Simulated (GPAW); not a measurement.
# MnNi3 (Pm-3m) in GPAW: notebook

The runs below take MnNi3 through relaxation of cell and atoms, with PBEsol.

Everything below comes from runs of GPAW 26.7.0. Logs are shortened: lines on timing, memory, paths and dates and some standing lists are left out, and cuts for length are marked. The log counts tension as positive stress, the text compression.

### 1 The structure

It takes space group Pm-3m (No. 221, cubic). Conventional cell: a = 3.593 Å, b = 3.593 Å, c = 3.593 Å, α = 90.00°, β = 90.00°, γ = 90.00°. Ni (site symmetry 4/mmm) has 8 Ni at 2.54 Å and 4 Mn at 2.54 Å as nearest neighbours. Around Mn (site symmetry m-3m) lie 12 Ni at 2.54 Å.

### 2 Relaxation of cell and atoms, PBEsol, collinear spin, ferromagnetic start, target pressure 20 GPa, at which the enthalpy is minimised

File run.py:

```python
from ase import Atoms
from ase.filters import FrechetCellFilter
from ase.io import write
from ase.optimize import BFGS
from ase.units import GPa
from gpaw import GPAW, PW, setup_paths

setup_paths.insert(0, '.')

atoms = Atoms(['Ni', 'Ni', 'Ni', 'Mn'],
              cell=[[3.593, 0.0, 0.0],
                    [0.0, 3.593, 0.0],
                    [0.0, 0.0, 3.593]],
              scaled_positions=[[0.5, 0.5, 0.0],
                                [0.5, 0.0, 0.5],
                                [0.0, 0.5, 0.5],
                                [0.0, 0.0, 0.0]],
              pbc=True)
atoms.set_initial_magnetic_moments([1.0, 1.0, 1.0, 4.0])

calc = GPAW(mode=PW(600),
            xc='PBEsol',
            kpts={'size': (6, 6, 6), 'gamma': True},
            occupations={'name': 'fermi-dirac', 'width': 0.05},
            nbands=54,
            convergence={'density': 1e-05, 'forces': 0.0001},
            maxiter=150,
            txt='gpaw.txt')
atoms.calc = calc
opt = BFGS(FrechetCellFilter(atoms, scalar_pressure=20 * GPa), trajectory='relax.traj', logfile='-')
done = opt.run(fmax=0.02, steps=60)
calc.write('gs.gpw')
write('result.traj', atoms)
print('Converged:', done)
print('Cell:', atoms.cell.cellpar().round(4))
print('Volume:', round(atoms.get_volume(), 4))
print(atoms.get_scaled_positions().round(5))
```

Potentials or basis: PAW data sets generated in the run's folder for this functional, pw.

On the command line:

```bash
gpaw-setup -f PBEsol Mn Ni
OMP_NUM_THREADS=1 python run.py
```

gpaw.txt:

```text
__  _  _
 | _ |_)|_||  |
 |__||  | ||/\| - 26.7.0

Input parameters:
  mode=PW(ecut=600.0),
  convergence={'density': 1e-05, 'forces': 0.0001},
  kpts=MonkhorstPack(size=(6, 6, 6), gamma=True),
  maxiter=150,
  nbands=54,
  occupations=Occupations(name='fermi-dirac', width=0.05),
  xc=XC(name='PBEsol')

Diagonalizing LCAO Hamiltonian
Converting LCAO to pw mode
   .--------.
  /|        |
 * |        |
 |Ni        |
 | .-Ni-----.
 |/    Ni  /
 Mn-------*

Atoms  # Å, Bohr magnetons
|   | symbol |        x |        y |        z |    initial magnetic moments |
|---|--------|----------|----------|----------|-----------------------------|
| 0 |     Ni | 1.796500 | 1.796500 | 0.000000 | ( 0.0000,  0.0000,  1.0000) |
| 1 |     Ni | 1.796500 | 0.000000 | 1.796500 | ( 0.0000,  0.0000,  1.0000) |
| 2 |     Ni | 0.000000 | 1.796500 | 1.796500 | ( 0.0000,  0.0000,  1.0000) |
| 3 |     Mn | 0.000000 | 0.000000 | 0.000000 | ( 0.0000,  0.0000,  4.0000) |

Unit cell  # Å
| periodic |        x |        y |        z |  lengths |    angles |
|----------|----------|----------|----------|----------|-----------|
|      yes | 3.593000 | 0.000000 | 0.000000 | 3.593000 | 90.000000 |
|      yes | 0.000000 | 3.593000 | 0.000000 | 3.593000 | 90.000000 |
|      yes | 0.000000 | 0.000000 | 3.593000 | 3.593000 | 90.000000 |

Number of symmetries: 48
Symmetry operations  # r_c * U_cc + t_c -> r_c
|    | kind |            matrix            |
|----|------|------------------------------|
|  0 |  E   |  1, 0, 0,  0, 1, 0,  0, 0, 1 |
|  1 |  σ   |  1, 0, 0,  0, 1, 0,  0, 0,-1 |
|  2 |  σ   |  1, 0, 0,  0, 0, 1,  0, 1, 0 |
|  3 |  C4  |  1, 0, 0,  0, 0, 1,  0,-1, 0 |
|  4 |  C4  |  1, 0, 0,  0, 0,-1,  0, 1, 0 |
|  5 |  σ   |  1, 0, 0,  0, 0,-1,  0,-1, 0 |
|  6 |  σ   |  1, 0, 0,  0,-1, 0,  0, 0, 1 |
|  7 |  C2  |  1, 0, 0,  0,-1, 0,  0, 0,-1 |
|  8 |  σ   |  0, 1, 0,  1, 0, 0,  0, 0, 1 |
[... 265 lines left out ...]
        Ni
            Ni
             Ni
       Mn

Atoms  # Å, Bohr magnetons
|   | symbol |         x |         y |        z |    initial magnetic moments |
|---|--------|-----------|-----------|----------|-----------------------------|
| 0 |     Ni |  1.782004 |  1.782004 | 0.000000 | ( 0.0000,  0.0000,  0.5308) |
| 1 |     Ni |  1.782004 | -0.000000 | 1.782004 | ( 0.0000,  0.0000,  0.5308) |
| 2 |     Ni | -0.000000 |  1.782004 | 1.782004 | ( 0.0000,  0.0000,  0.5308) |
| 3 |     Mn |  0.000000 |  0.000000 | 0.000000 | ( 0.0000,  0.0000,  3.1604) |

Unit cell  # Å
| periodic |         x |         y |        z |  lengths |    angles |
|----------|-----------|-----------|----------|----------|-----------|
|      yes |  3.564007 | -0.000000 | 0.000000 | 3.564007 | 90.000000 |
|      yes | -0.000000 |  3.564007 | 0.000000 | 3.564007 | 90.000000 |
|      yes |  0.000000 |  0.000000 | 3.564007 | 3.564007 | 90.000000 |

Number of symmetries: 48
Symmetry operations  # r_c * U_cc + t_c -> r_c
|    | kind |            matrix            |
|----|------|------------------------------|
|  0 |  E   |  1, 0, 0,  0, 1, 0,  0, 0, 1 |
|  1 |  σ   |  1, 0, 0,  0, 1, 0,  0, 0,-1 |
|  2 |  σ   |  1, 0, 0,  0, 0, 1,  0, 1, 0 |
|  3 |  C4  |  1, 0, 0,  0, 0, 1,  0,-1, 0 |
|  4 |  C4  |  1, 0, 0,  0, 0,-1,  0, 1, 0 |
|  5 |  σ   |  1, 0, 0,  0, 0,-1,  0,-1, 0 |
|  6 |  σ   |  1, 0, 0,  0,-1, 0,  0, 0, 1 |
|  7 |  C2  |  1, 0, 0,  0,-1, 0,  0, 0,-1 |
|  8 |  σ   |  0, 1, 0,  1, 0, 0,  0, 0, 1 |
[... 245 lines left out ...]
No gap
No difference between direct/indirect transitions

Stress tensor  # eV/Ang^3
|         x |         y |        z |
|-----------|-----------|----------|
|  0.046050 | -0.000000 | 0.000000 |
| -0.000000 |  0.046050 | 0.000000 |
|  0.000000 |  0.000000 | 0.046050 |

Forces  # eV/Ang
|        x |        y |        z |
|----------|----------|----------|
|  0.00000 |  0.00000 | -0.00000 |  # Ni   0
| -0.00000 |  0.00000 |  0.00000 |  # Ni   1
| -0.00000 | -0.00000 | -0.00000 |  # Ni   2
|  0.00000 |  0.00000 |  0.00000 |  # Mn   3

Interpolating wave functions to new cell

         Ni
           Ni
             Ni
       Mn

Atoms  # Å, Bohr magnetons
|   | symbol |        x |        y |         z |    initial magnetic moments |
|---|--------|----------|----------|-----------|-----------------------------|
| 0 |     Ni | 1.700479 | 1.700479 | -0.000000 | ( 0.0000,  0.0000,  0.5175) |
| 1 |     Ni | 1.700479 | 0.000000 |  1.700479 | ( 0.0000,  0.0000,  0.5175) |
| 2 |     Ni | 0.000000 | 1.700479 |  1.700479 | ( 0.0000,  0.0000,  0.5175) |
| 3 |     Mn | 0.000000 | 0.000000 |  0.000000 | ( 0.0000,  0.0000,  3.1042) |

Unit cell  # Å
| periodic |        x |        y |        z |  lengths |    angles |
|----------|----------|----------|----------|----------|-----------|
|      yes | 3.400957 | 0.000000 | 0.000000 | 3.400957 | 90.000000 |
|      yes | 0.000000 | 3.400957 | 0.000000 | 3.400957 | 90.000000 |
|      yes | 0.000000 | 0.000000 | 3.400957 | 3.400957 | 90.000000 |

Number of symmetries: 48
Symmetry operations  # r_c * U_cc + t_c -> r_c
|    | kind |            matrix            |
|----|------|------------------------------|
|  0 |  E   |  1, 0, 0,  0, 1, 0,  0, 0, 1 |
|  1 |  σ   |  1, 0, 0,  0, 1, 0,  0, 0,-1 |
|  2 |  σ   |  1, 0, 0,  0, 0, 1,  0, 1, 0 |
|  3 |  C4  |  1, 0, 0,  0, 0, 1,  0,-1, 0 |
|  4 |  C4  |  1, 0, 0,  0, 0,-1,  0, 1, 0 |
|  5 |  σ   |  1, 0, 0,  0, 0,-1,  0,-1, 0 |
|  6 |  σ   |  1, 0, 0,  0,-1, 0,  0, 0, 1 |
|  7 |  C2  |  1, 0, 0,  0,-1, 0,  0, 0,-1 |
|  8 |  σ   |  0, 1, 0,  1, 0, 0,  0, 0, 1 |
[... 248 lines left out ...]
Stress tensor  # eV/Ang^3
|         x |         y |         z |
|-----------|-----------|-----------|
| -0.166587 |  0.000000 |  0.000000 |
|  0.000000 | -0.166587 |  0.000000 |
|  0.000000 |  0.000000 | -0.166587 |

Forces  # eV/Ang
|       x |        y |        z |
|---------|----------|----------|
| 0.00000 | -0.00000 |  0.00000 |  # Ni   0
| 0.00000 |  0.00000 |  0.00000 |  # Ni   1
| 0.00000 | -0.00000 | -0.00000 |  # Ni   2
| 0.00000 |  0.00000 |  0.00000 |  # Mn   3

Interpolating wave functions to new cell

        Ni
            Ni
             Ni
       Mn

Atoms  # Å, Bohr magnetons
|   | symbol |        x |        y |         z |    initial magnetic moments |
|---|--------|----------|----------|-----------|-----------------------------|
| 0 |     Ni | 1.714483 | 1.714483 | -0.000000 | ( 0.0000,  0.0000,  0.3866) |
| 1 |     Ni | 1.714483 | 0.000000 |  1.714483 | ( 0.0000,  0.0000,  0.3866) |
| 2 |     Ni | 0.000000 | 1.714483 |  1.714483 | ( 0.0000,  0.0000,  0.3866) |
| 3 |     Mn | 0.000000 | 0.000000 |  0.000000 | ( 0.0000,  0.0000,  2.6663) |

Unit cell  # Å
| periodic |        x |        y |         z |  lengths |    angles |
|----------|----------|----------|-----------|----------|-----------|
|      yes | 3.428966 | 0.000000 |  0.000000 | 3.428966 | 90.000000 |
|      yes | 0.000000 | 3.428966 | -0.000000 | 3.428966 | 90.000000 |
|      yes | 0.000000 | 0.000000 |  3.428966 | 3.428966 | 90.000000 |

Number of symmetries: 48
Symmetry operations  # r_c * U_cc + t_c -> r_c
|    | kind |            matrix            |
|----|------|------------------------------|
|  0 |  E   |  1, 0, 0,  0, 1, 0,  0, 0, 1 |
|  1 |  σ   |  1, 0, 0,  0, 1, 0,  0, 0,-1 |
|  2 |  σ   |  1, 0, 0,  0, 0, 1,  0, 1, 0 |
|  3 |  C4  |  1, 0, 0,  0, 0, 1,  0,-1, 0 |
|  4 |  C4  |  1, 0, 0,  0, 0,-1,  0, 1, 0 |
|  5 |  σ   |  1, 0, 0,  0, 0,-1,  0,-1, 0 |
|  6 |  σ   |  1, 0, 0,  0,-1, 0,  0, 0, 1 |
|  7 |  C2  |  1, 0, 0,  0,-1, 0,  0, 0,-1 |
|  8 |  σ   |  0, 1, 0,  1, 0, 0,  0, 0, 1 |
[... 176 lines left out ...]
|---------|-|-------------|-------|-------|------|---------|
|iter:   1| |  -34.429872 | -1.28 |       |      |  +3.8439|
|iter:   2| |  -34.417764 | -3.38 | -1.98 |      |  +3.8460|
|iter:   3| |  -34.412579c| -3.81 | -2.05 |      |  +3.8772|
|iter:   4| |  -34.398490c| -4.45 | -2.04 |      |  +3.8790|
|iter:   5| |  -34.398477c| -5.42 | -2.67 |      |  +3.8881|
|iter:   6| |  -34.398747c| -4.81 | -2.74 |      |  +3.9131|
|iter:   7| |  -34.399104c| -5.03 | -3.00 |      |  +3.9420|
|iter:   8| |  -34.399229c| -6.01 | -3.08 |      |  +3.9781|
|iter:   9| |  -34.399264c| -6.93 | -3.72 |      |  +3.9885|
|iter:  10| |  -34.399269c| -6.94 | -3.91 |      |  +3.9909|
|iter:  11| |  -34.399272c| -8.04c| -4.38 |      |  +3.9915|
|iter:  12| |  -34.399273c| -8.57c| -4.23 |      |  +3.9916|
|iter:  13| |  -34.399274c| -8.93c| -4.67 |      |  +3.9916|
|iter:  14| |  -34.399274c| -9.91c| -6.43c|      |  +3.9916|
|iter:  15| |  -34.399274c|-10.36c| -6.54c|-24.87c|  +3.9916|

Converged in 15 steps
Energy contributions relative to reference atoms: (reference = -155481.079169)

Energy contributions:
  Kinetic:          32.112517
  Coulomb:         -22.599773
  Zero:              0.356664
  External:          0.000000
  Xc:              -44.247377
  Entropy:          -0.042610
  Spinorbit:         0.000000
  ----------------------------
  Free energy:     -34.420579
  Extrapolated:    -34.399274
[... 40 lines left out ...]
Stress tensor  # eV/Ang^3
|         x |         y |         z |
|-----------|-----------|-----------|
| -0.118407 |  0.000000 |  0.000000 |
|  0.000000 | -0.118407 |  0.000000 |
|  0.000000 |  0.000000 | -0.118407 |

Forces  # eV/Ang
|        x |        y |       z |
|----------|----------|---------|
|  0.00000 |  0.00000 | 0.00000 |  # Ni   0
|  0.00000 | -0.00000 | 0.00000 |  # Ni   1
| -0.00000 |  0.00000 | 0.00000 |  # Ni   2
|  0.00000 | -0.00000 | 0.00000 |  # Mn   3

Interpolating wave functions to new cell

         Ni
           Ni
             Ni
       Mn

Atoms  # Å, Bohr magnetons
|   | symbol |        x |         y |         z |    initial magnetic moments |
|---|--------|----------|-----------|-----------|-----------------------------|
| 0 |     Ni | 1.712569 |  1.712569 | -0.000000 | ( 0.0000,  0.0000,  0.4108) |
| 1 |     Ni | 1.712569 | -0.000000 |  1.712569 | ( 0.0000,  0.0000,  0.4108) |
| 2 |     Ni | 0.000000 |  1.712569 |  1.712569 | ( 0.0000,  0.0000,  0.4108) |
| 3 |     Mn | 0.000000 |  0.000000 |  0.000000 | ( 0.0000,  0.0000,  2.7442) |

Unit cell  # Å
| periodic |        x |         y |         z |  lengths |    angles |
|----------|----------|-----------|-----------|----------|-----------|
|      yes | 3.425138 | -0.000000 | -0.000000 | 3.425138 | 90.000000 |
|      yes | 0.000000 |  3.425138 | -0.000000 | 3.425138 | 90.000000 |
|      yes | 0.000000 |  0.000000 |  3.425138 | 3.425138 | 90.000000 |

Number of symmetries: 48
Symmetry operations  # r_c * U_cc + t_c -> r_c
|    | kind |            matrix            |
|----|------|------------------------------|
|  0 |  E   |  1, 0, 0,  0, 1, 0,  0, 0, 1 |
|  1 |  σ   |  1, 0, 0,  0, 1, 0,  0, 0,-1 |
|  2 |  σ   |  1, 0, 0,  0, 0, 1,  0, 1, 0 |
|  3 |  C4  |  1, 0, 0,  0, 0, 1,  0,-1, 0 |
|  4 |  C4  |  1, 0, 0,  0, 0,-1,  0, 1, 0 |
|  5 |  σ   |  1, 0, 0,  0, 0,-1,  0,-1, 0 |
|  6 |  σ   |  1, 0, 0,  0,-1, 0,  0, 0, 1 |
|  7 |  C2  |  1, 0, 0,  0,-1, 0,  0, 0,-1 |
|  8 |  σ   |  0, 1, 0,  1, 0, 0,  0, 0, 1 |
[... 244 lines left out ...]
Stress tensor  # eV/Ang^3
|         x |         y |         z |
|-----------|-----------|-----------|
| -0.124633 |  0.000000 |  0.000000 |
|  0.000000 | -0.124633 |  0.000000 |
|  0.000000 |  0.000000 | -0.124633 |

Forces  # eV/Ang
|        x |        y |       z |
|----------|----------|---------|
|  0.00000 |  0.00000 | 0.00000 |  # Ni   0
|  0.00000 |  0.00000 | 0.00000 |  # Ni   1
| -0.00000 |  0.00000 | 0.00000 |  # Ni   2
|  0.00000 | -0.00000 | 0.00000 |  # Mn   3

# Writing to gs.gpw (mode='')
```

Run time: 5.4 min. Hardware: 1 thread of Arm Neoverse V2, shared host; peak memory 0.43 GiB.

What came out:

```yaml
Free_energy: -34.4041 eV
Relaxed_volume: 10.05 Å³/atom
Relaxed_cell: a = 3.425 Å, b = 3.425 Å, c = 3.425 Å, α = 90.00°, β = 90.00°, γ = 90.00°
Space_group_after_relaxing_to_0.05_Å: Pm-3m (No. 221)
Energy_change_on_relaxing_the_enthalpy_is_what_falls: +22.9 meV/atom
Ionic_steps: 5
Pressure_after_relaxing: 20.0 GPa
Band_gap_on_the_k_mesh: none (metal or under the smearing width)
Net_moment: 3.97 μB per cell
Site_moments: Ni +0.41; Mn +2.73 μB
```

The path:
```tsv
step	energy change (eV)	largest force (eV/Å)	pressure (GPa)	volume (Å³)
1	0.0000	0.0000	-11.34	46.38
2	-0.0643	0.0000	-7.38	45.27
3	0.2143	0.0000	26.69	39.34
4	0.0754	0.0000	18.97	40.32
5	0.0918	0.0000	19.97	40.18
```

Final structure:
```xyz
4
Lattice="3.4251 0.0000 0.0000 0.0000 3.4251 0.0000 0.0000 0.0000 3.4251" Properties=species:S:1:pos:R:3 pbc="T T T"
Ni    1.7126    1.7126    0.0000
Ni    1.7126    0.0000    1.7126
Ni    0.0000    1.7126    1.7126
Mn    0.0000    0.0000    0.0000
```

Levels at points of the mesh, in eV from the Fermi level:
Spin up:
| k point | band 31 | band 32 | band 33 | band 34 | band 35 | band 36 |
| --- | --- | --- | --- | --- | --- | --- |
| (0.00, 0.00, 0.00) | -0.09 | 0.38 | 0.38 | 0.38 | 2.38 | 2.38 |
| (0.50, 0.00, 0.00) | -1.07 | -0.86 | -0.63 | -0.31 | 0.37 | 8.47 |
| (0.50, 0.50, 0.00) | -1.37 | -1.04 | -1.04 | 1.21 | 1.21 | 1.89 |
| (0.50, 0.50, 0.50) | -0.55 | -0.55 | -0.07 | -0.07 | -0.02 | -0.02 |
Spin down:
```
           k point  band 26  band 27  band 28  band 29  band 30  band 31  band 32  band 33
(0.00, 0.00, 0.00)    -0.01     0.32     0.32     0.32     1.78     1.78     2.31     2.31
(0.50, 0.00, 0.00)    -1.20    -1.20    -1.04    -0.46     0.33     0.42     0.42     1.24
(0.50, 0.50, 0.00)    -1.46    -1.44    -1.44    -1.06    -0.83     0.84     0.84     1.28
(0.50, 0.50, 0.50)    -0.80    -0.37    -0.37    -0.37     0.06     0.06     0.06     1.47
```

Caveat: each step starts from the last one's moments, so a moment once lost doesn't come back; the stock nickel data set gives pressures a few GPa off other programs; the real-space grid changes only in steps as the cell moves.

### 3 Relaxation of cell and atoms, PBEsol, collinear spin, ferromagnetic start, target pressure 30 GPa, at which the enthalpy is minimised

run.py, as its differences from that of step 2:

```diff
@@ -29,3 +29,3 @@
 atoms.calc = calc
-opt = BFGS(FrechetCellFilter(atoms, scalar_pressure=20 * GPa), trajectory='relax.traj', logfile='-')
+opt = BFGS(FrechetCellFilter(atoms, scalar_pressure=30 * GPa), trajectory='relax.traj', logfile='-')
 done = opt.run(fmax=0.02, steps=60)
```

Potentials or basis: PAW data sets generated in the run's folder for this functional, pw.

On the command line:

```bash
gpaw-setup -f PBEsol Mn Ni
OMP_NUM_THREADS=1 python run.py
```

Run time: 5.2 min. Hardware: 1 thread of Arm Neoverse V2, shared host; peak memory 0.43 GiB.

Results (log left out):

- Free energy: -34.2135 eV
- Relaxed volume: 9.74 Å³/atom
- Relaxed cell: a = 3.390 Å, b = 3.390 Å, c = 3.390 Å, α = 90.00°, β = 90.00°, γ = 90.00°
- Space group after relaxing (to 0.05 Å): Pm-3m (No. 221)
- Energy change on relaxing (the enthalpy is what falls): +70.4 meV/atom
- Ionic steps: 5
- Pressure after relaxing: 30.0 GPa
- Band gap on the k mesh: none (metal or under the smearing width)
- Net moment: 3.79 μB per cell
- Site moments: Ni +0.38; Mn +2.63 μB

The path:
```
step  energy change (eV)  largest force (eV/Å)  pressure (GPa)  volume (Å³)
   1              0.0000                0.0000          -11.34        46.38
   2             -0.0784                0.0000           -6.01        44.92
   3              0.3385                0.0000           32.64        38.66
   4              0.2718                0.0000           29.52        39.01
   5              0.2817                0.0000           29.99        38.96
```

Final structure:
```xyz
4
Lattice="3.3899 0.0000 0.0000 0.0000 3.3899 0.0000 0.0000 0.0000 3.3899" Properties=species:S:1:pos:R:3 pbc="T T T"
Ni    1.6950    1.6950    0.0000
Ni    1.6950    0.0000    1.6950
Ni    0.0000    1.6950    1.6950
Mn    0.0000    0.0000    0.0000
```

Levels at points of the mesh, in eV from the Fermi level:
Spin up:
| k point | band 29 | band 30 | band 31 | band 32 | band 33 | band 34 | band 35 | band 36 | band 37 | band 38 |
| --- | --- | --- | --- | --- | --- | --- | --- | --- | --- | --- |
| (0.00, 0.00, 0.00) | -0.29 | -0.06 | -0.06 | 0.43 | 0.43 | 0.43 | 2.41 | 2.41 | 2.41 | 10.66 |
| (0.50, 0.00, 0.00) | -1.38 | -1.38 | -1.09 | -0.89 | -0.63 | -0.29 | 0.42 | 8.69 | 8.69 | 8.69 |
| (0.50, 0.50, 0.00) | -1.57 | -1.45 | -1.43 | -1.04 | -1.04 | 1.28 | 1.28 | 1.99 | 2.10 | 12.28 |
| (0.50, 0.50, 0.50) | -0.63 | -0.54 | -0.54 | -0.54 | -0.04 | -0.04 | 0.01 | 0.01 | 0.01 | 7.03 |
Spin down:
| k point | band 27 | band 28 | band 29 | band 30 | band 31 | band 32 | band 33 | band 34 |
| --- | --- | --- | --- | --- | --- | --- | --- | --- |
| (0.00, 0.00, 0.00) | 0.30 | 0.30 | 0.30 | 1.74 | 1.74 | 2.27 | 2.27 | 2.27 |
| (0.50, 0.00, 0.00) | -1.29 | -1.12 | -0.51 | 0.30 | 0.31 | 0.31 | 1.18 | 1.31 |
| (0.50, 0.50, 0.00) | -1.53 | -1.53 | -1.15 | -0.91 | 0.74 | 0.74 | 1.17 | 1.76 |
| (0.50, 0.50, 0.50) | -0.41 | -0.41 | -0.41 | 0.03 | 0.03 | 0.03 | 1.44 | 1.44 |

Caveat: each step starts from the last one's moments, so a moment once lost doesn't come back; the stock nickel data set gives pressures a few GPa off other programs; the real-space grid changes only in steps as the cell moves; the volume moved by over 15 % at a fixed basis, so the end points are rough.
